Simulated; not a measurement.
ScGa3: start and end of a relaxation

A trial structure of ScGa3 was built thus: random cell by space group and Wyckoff sites (P4/mmm, No. 123). The dimensions are guesses.

start.xyz

```xyz
4
Lattice="3.3918 0.0000 0.0000 0.0000 3.3918 0.0000 0.0000 0.0000 6.7166" Properties=species:S:1:pos:R:3 pbc="T T T"
Sc    1.6959    1.6959    3.3583
Ga    1.6959    1.6959    0.0000
Ga    0.0000    0.0000    4.8895
Ga    0.0000    0.0000    1.8270
```

Computed with an electronic-structure code, DFT PBE, scalar-relativistic, plane waves, PAW. Cutoff 420 eV, Gaussian smearing, Γ-centred meshes. Cell and atoms relax first on a coarse mesh and then on a finer one. In between, the cell is made exact in the group found at 0.06 Å. In metals the finer mesh still leaves noise of several meV/atom or more. The steps can't lower the symmetry of their start. No spin polarisation in the relaxation; trial moments died out in a coarse test.

end.xyz

```xyz
4
Lattice="3.4721 0.0000 0.0000 0.0000 3.4721 0.0000 0.0000 0.0000 6.1598" Properties=species:S:1:pos:R:3 pbc="T T T"
Sc    1.7360    1.7360    3.0799
Ga    1.7360    1.7360    0.0000
Ga    0.0000    0.0000    4.7557
Ga    0.0000    0.0000    1.4041
```

The symmetry stays P4/mmm (No. 123). The volume per atom shrinks by 3.9 %, from 19.3 to 18.6 Å³. The shortest distance goes from 2.85 Å (Sc–Ga) to 2.81 Å (Ga–Ga). The ratio c/a of the conventional cell changes by a factor of 0.90. The energy falls by about 0.10 eV/atom (the start's value is from the coarse mesh).

| Property | Result |
| --- | --- |
| Volume per atom | 18.56 Å³ |
| Density | 5.68 g/cm³ |
| Formation energy | −0.30 eV/atom |
| Gap on the 14×14×8 mesh of the 4-atom cell | 0 eV (a metal) |

Formation energies are uncorrected and refer to the elements' standard structures at the same level.

The last run used Gaussian smearing of 0.10 eV. A structure relaxed within its symmetry needn't be a true minimum. In all, the 3 runs took 2.6 min on 1 thread of AMD EPYC 7R43 64-Core Processor (Zen 3), on a shared host. Another cell of ScGa3 relaxed alike, in Pm-3m (a cell as deposited in COD), lies 195 meV/atom lower, so this cell isn't the stable form at this level.
